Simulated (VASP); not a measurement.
# NaBi (P4/mmm) in VASP: elastic constants with PBEsol

Aim: the elastic constants of NaBi with PBEsol.

Program: VASP 6.6.1. These are calculated values, not measurements. Logs are shortened: lines on timing, memory, paths and dates and some standing lists are left out, and cuts for length are marked.

### Step 1. Starting point

Symmetry: P4/mmm, No. 123, tetragonal system. The conventional cell has a = 3.405 Å, b = 3.405 Å, c = 4.867 Å, α = 90.00°, β = 90.00°, γ = 90.00°. Around Na (site symmetry 4/mmm) lie 4 Na at 3.41 Å and 8 Bi at 3.42 Å. Bi (site symmetry 4/mmm) is surrounded by 4 Bi at 3.41 Å and 8 Na at 3.42 Å.

The cell is a database's computed one.

### Step 2. Elastic constants, PBEsol

POSCAR reads:

```
NaBi
1.0
    3.4052036200      0.0000000000      0.0000000000
    0.0000000000      3.4052036200      0.0000000000
    0.0000000000      0.0000000000      4.8671386200
Na Bi
1 1
Direct
    0.5000000000      0.5000000000      0.5000000000
    0.0000000000      0.0000000000      0.0000000000
```

INCAR.step1 reads:

```
SYSTEM = NaBi
ALGO = Fast ; EDIFF = 1E-8
EDIFFG = -0.002 ; ENCUT = 600
GGA = PS ; IBRION = 2
ISIF = 3 ; ISMEAR = 0
LASPH = .True. ; LCHARG = .False.
LREAL = .False. ; LWAVE = .False.
NELM = 60 ; NSW = 40
PREC = Accurate ; SIGMA = 0.1
```

INCAR.step2 reads:

```
SYSTEM = NaBi
ALGO = Fast ; EDIFF = 1E-8
ENCUT = 600 ; GGA = PS
IBRION = 6 ; ISIF = 3
ISMEAR = 0 ; LASPH = .True.
LCHARG = .False. ; LREAL = .False.
LWAVE = .False. ; NELM = 60
NFREE = 2 ; NSW = 1
POTIM = 0.015 ; PREC = Accurate
SIGMA = 0.1
```

KPOINTS reads:

```
k-points
0
Gamma
  12 12 10
  0 0 0
```

Potentials or basis: VASP PAW PBE potentials, release 64 (Na_pv, Bi_d).

Command:

```
> cat potpaw_PBE.64/Na_pv/POTCAR potpaw_PBE.64/Bi_d/POTCAR > POTCAR
> cp INCAR.step1 INCAR
> mpirun -np 1 vasp_std > vasp.out
> cp CONTCAR POSCAR
> cp INCAR.step2 INCAR
> mpirun -np 1 vasp_std > vasp.out
```

OUTCAR:

```text
SYSTEM = NaBi
   EDIFF = 1E-8
   ENCUT = 600
   GGA = PS
   IBRION = 6
   ISIF = 3
   ISMEAR = 0
   LASPH = .True.
   LREAL = .False.
   NELM = 60
   NFREE = 2
   NSW = 1
   POTIM = 0.015
   PREC = Accurate

 ion  position               nearest neighbor table
   1  0.500  0.500  0.500-
   2  0.000  0.000  0.000-

  LATTYP: Found a simple tetragonal cell.
 ALAT       =     3.3652605505
 C/A-ratio  =     1.4557652627

  Lattice vectors:

 A1 = (   3.3652605505,   0.0000000000,   0.0000000000)
 A2 = (   0.0000000000,   3.3652605505,   0.0000000000)
 A3 = (   0.0000000000,   0.0000000000,   4.8990294094)

Analysis of symmetry for initial positions (statically):
=====================================================================
 Subroutine PRICEL returns:
 Original cell was already a primitive cell.

 Routine SETGRP: Setting up the symmetry group for a
 simple tetragonal supercell.

 Subroutine GETGRP returns: Found 16 space group operations
 (whereof 16 operations were pure point group operations)
 out of a pool of 16 trial point group operations.

The static configuration has the point symmetry D_4h.

Analysis of symmetry for dynamics (positions and initial velocities):
=====================================================================
 Subroutine PRICEL returns:
 Original cell was already a primitive cell.

 Routine SETGRP: Setting up the symmetry group for a
 simple tetragonal supercell.

 Subroutine GETGRP returns: Found 16 space group operations
 (whereof 16 operations were pure point group operations)
 out of a pool of 16 trial point group operations.

The dynamic configuration has the point symmetry D_4h.

 Subroutine INISYM returns: Found 16 space group operations
 (whereof 16 operations are pure point group operations),
 and found     1 'primitive' translations
[... 766 lines left out ...]
      4     -17.7688      2.00000
      5     -17.6600      2.00000
      6     -17.6467      2.00000
      7     -17.6160      2.00000
      8     -17.5541      2.00000
      9      -4.7494      2.00000
     10       1.9056      2.00000
     11       3.3751      2.00000
     12       5.4777      0.00000
     13       8.6427      0.00000
     14       8.8379      0.00000
     15      10.6815      0.00000

 [... further k-points ...]

------------------------ aborting loop because EDIFF is reached ----------------------------------------

  FORCE on cell =-STRESS in cart. coord.  units (eV):
  Direction    XX          YY          ZZ          XY          YZ          ZX
  --------------------------------------------------------------------------------------
  -------------------------------------------------------------------------------------
  Total       -0.0009309     -0.0009309      0.0005551      0.0000000      0.0000000      0.0000000
  in kB       -0.0268817     -0.0268817      0.0160302      0.0000000      0.0000000      0.0000000
  external PRESSURE =      -0.0125777 kB  Pullay stress =       0.0000000 kB
[... 17 lines left out ...]
  FREE ENERGIE OF THE ION-ELECTRON SYSTEM (eV)
  ---------------------------------------------------
  free  energy   TOTEN  =        -6.3481045282 eV

  energy  without entropy=       -6.3453771085  energy(sigma->0) =       -6.34674082

 INTERNAL STRAIN TENSORS FROM STRAINED CELLS
 ============================================

 INTERNAL STRAIN TENSOR FOR ION    1 for displacements in x,y,z  (eV/Angst):
          X           Y           Z          XY          YZ          ZX
  --------------------------------------------------------------------------------
  x     0.00000     0.00000     0.00000     0.00000     0.00000     0.00000
  y     0.00000     0.00000     0.00000    -0.00000     0.00000     0.00000
  z     0.00000     0.00000     0.00000     0.00000    -0.00000     0.00000

 INTERNAL STRAIN TENSORS FROM DISPLACED ATOMS
 ============================================

 INTERNAL STRAIN TENSOR FOR ION    1 for displacements in x,y,z  (eV/Angst):
          X           Y           Z          XY          YZ          ZX
  --------------------------------------------------------------------------------
  x     0.00000     0.00000     0.00000     0.00000     0.00000     0.00000
  y     0.00000     0.00000     0.00000     0.00000     0.00000     0.00000
  z     0.00000     0.00000     0.00000     0.00000     0.00000     0.00000

 INTERNAL STRAIN TENSOR FOR ION    2 for displacements in x,y,z  (eV/Angst):
          X           Y           Z          XY          YZ          ZX
  --------------------------------------------------------------------------------
  x     0.00000     0.00000     0.00000     0.00000     0.00000     0.00000
  y     0.00000     0.00000     0.00000     0.00000     0.00000     0.00000
  z     0.00000     0.00000     0.00000     0.00000     0.00000     0.00000

 Eigenvectors and eigenvalues of the dynamical matrix
 ----------------------------------------------------

   1 f  =    4.844070 THz    30.436190 2PiTHz  161.580787 cm-1    20.033455 meV
             X         Y         Z           dx          dy          dz
      1.682630  1.682630  2.449515    -0.000000   -0.000000   -0.949111
      0.000000  0.000000  0.000000     0.000000    0.000000    0.314942
[... 21 lines left out ...]
   6 f/i=    0.006993 THz     0.043936 2PiTHz    0.233251 cm-1     0.028919 meV
             X         Y         Z           dx          dy          dz
      1.682630  1.682630  2.449515    -0.018597   -0.316459   -0.000000
      0.000000  0.000000  0.000000    -0.055640   -0.946790   -0.000000

--------------------------------------------------------------------------------------------------------

 ELASTIC MODULI CONTR FROM IONIC RELAXATION (kBar)
 Direction    XX          YY          ZZ          XY          YZ          ZX
 --------------------------------------------------------------------------------
 XX           0.0000      0.0000      0.0000      0.0000      0.0000      0.0000
 YY           0.0000      0.0000      0.0000      0.0000      0.0000      0.0000
 ZZ           0.0000      0.0000      0.0000      0.0000      0.0000      0.0000
 XY           0.0000      0.0000      0.0000      0.0000      0.0000      0.0000
 YZ           0.0000      0.0000      0.0000      0.0000      0.0000      0.0000
 ZX           0.0000      0.0000      0.0000      0.0000      0.0000      0.0000
 --------------------------------------------------------------------------------

 TOTAL ELASTIC MODULI (kBar)
 Direction    XX          YY          ZZ          XY          YZ          ZX
 --------------------------------------------------------------------------------
 XX         835.3563    111.2828    136.8609      0.0000     -0.0000      0.0000
 YY         111.2828    835.3563    136.8609      0.0000      0.0000     -0.0000
 ZZ         136.8609    136.8609    547.5931      0.0000      0.0000     -0.0000
 XY           0.0000      0.0000      0.0000    114.5073      0.0000      0.0000
 YZ          -0.0000      0.0000      0.0000      0.0000    115.6640      0.0000
 ZX           0.0000     -0.0000     -0.0000      0.0000      0.0000    115.6639
 --------------------------------------------------------------------------------
```

Run time: 35 min. Hardware: 1 thread of Intel Xeon 6975P-C (Granite Rapids), shared host; peak memory 0.8 GiB.

Results:

```yaml
Relaxed_volume: 27.74 Å³/atom
Relaxed_cell: a = 3.365 Å, b = 3.365 Å, c = 4.899 Å, α = 90.00°, β = 90.00°, γ = 90.00°
Space_group_after_relaxing_to_0.05_Å: P4/mmm (No. 123)
Voigt_bulk_modulus: 33 GPa
Highest_phonon_frequency_at_Γ_LO-TO_splitting_left_out: 162 cm⁻¹
```

The path:
| step | energy change (eV) | largest force (eV/Å) | pressure (GPa) | volume (Å³) |
| --- | --- | --- | --- | --- |
| 1 | 0.0000 | 0.0000 | -0.63 | 56.44 |
| 2 | -0.0034 | 0.0000 | -0.09 | 55.53 |
| 3 | -0.0037 | 0.0000 | 0.09 | 55.25 |
| 4 | -0.0037 | 0.0000 | 0.11 | 55.22 |
| 5 | -0.0039 | 0.0000 | 0.07 | 55.33 |
| 6 | -0.0040 | 0.0000 | 0.01 | 55.48 |
| 7 | -0.0040 | 0.0000 | 0.01 | 55.46 |
| 8 | -0.0040 | 0.0000 | 0.00 | 55.48 |

Final structure:
```yaml
crystal:
  lattice:
    - [3.36526, 0.00000, 0.00000]
    - [0.00000, 3.36526, 0.00000]
    - [0.00000, 0.00000, 4.89903]
  atoms:
    - { symbol: Na, position: [0.50000, 0.50000, 0.50000] }
    - { symbol: Bi, position: [0.00000, 0.00000, 0.00000] }
```

Phonon frequencies in cm⁻¹ (negative: imaginary):
```tsv
q point	frequencies
(0.000, 0.000, 0.000)	0 0 0 101 101 162
```

Elastic tensor in Voigt notation (GPa, in the Cartesian axes of the cell as first typed):
```
84 11 14  0  0  0
11 84 14  0  0  0
14 14 55  0  0  0
 0  0  0 12  0  0
 0  0  0  0 12  0
 0  0  0  0  0 11
```

Clamped-ion elastic tensor (GPa):
```
84 11 14  0  0  0
11 84 14  0  0  0
14 14 55  0  0  0
 0  0  0 12  0  0
 0  0  0  0 12  0
 0  0  0  0  0 11
```

Caveat: the PAW data sets were made with another functional, which shifts forces and pressure a little; spin-orbit coupling is left out, which moves the levels of the heavy elements.
